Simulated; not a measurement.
Clean, relaxed (100) surface of Sn, space group I4/mmm (No. 139) (top face towards +c; atoms held fixed, by place in the list: 1, 2):

```
CELL_PARAMETERS angstrom
3.23465 0.00000 0.00000
0.00000 5.06776 0.00000
0.00000 0.00000 23.46931
ATOMIC_POSITIONS crystal
Sn 0.50000 0.50000 0.36218
Sn 0.00000 0.00000 0.43109
Sn 0.50000 0.50000 0.49342
Sn 0.00000 0.00000 0.56898
Sn 0.50000 0.50000 0.62323
```

The calculation used DFT PBEsol, scalar-relativistic, plane waves, PAW. Cutoff 420 eV; k points 9×6×1 on the computed 5-atom cell (Γ-centred); Gaussian smearing, width 0.10 eV; no spin polarisation. The cell repeats along c with a dipole correction in the vacuum.

The adsorption energy is E(slab + adsorbate) − E(slab) − E(free adsorbate, spin-polarised where open-shell). With the adsorbate the cell is lengthened along c to keep the vacuum.

Q: F (atom) is put on the top face (one adsorbate per 16.4 Å²) at each of these sites and relaxed. Order them from strongest to weakest binding.
A. top (Sn) at (0.50, 0.50)
B. hollow (over Sn) at (0.00, 0.00)
C. bridge (Sn-Sn) at (0.00, 0.50)

A: C (-4.27 eV), B (-4.09 eV), A (-4.03 eV).

Each end is the local minimum or symmetric point that its start leads to. The slab is only 6.5 Å thick, so the energies aren't converged with thickness.

For at least one of the starts the bottom face's work function also shifts by over 0.1 eV: the slab is too thin to screen the adsorbate, so the work functions aren't converged with thickness.

Spin polarisation was left out, and a magnetic state may lie lower.

The reference crystal is a form of Sn, which isn't its usual structure.

Wall-clock times, where recorded: PBEsol cell relaxation, 20 s on one thread; PBEsol relaxation (4 runs, 5 to 6 atoms), 35 to 66 s each on 2 threads; PBEsol single point, 2.4 min on 4 threads. They ran on various Arm Neoverse and Intel Xeon processors (where recorded). The times give a sense of scale, and aren't a controlled comparison. Some hosts were shared, and the program was a development build.
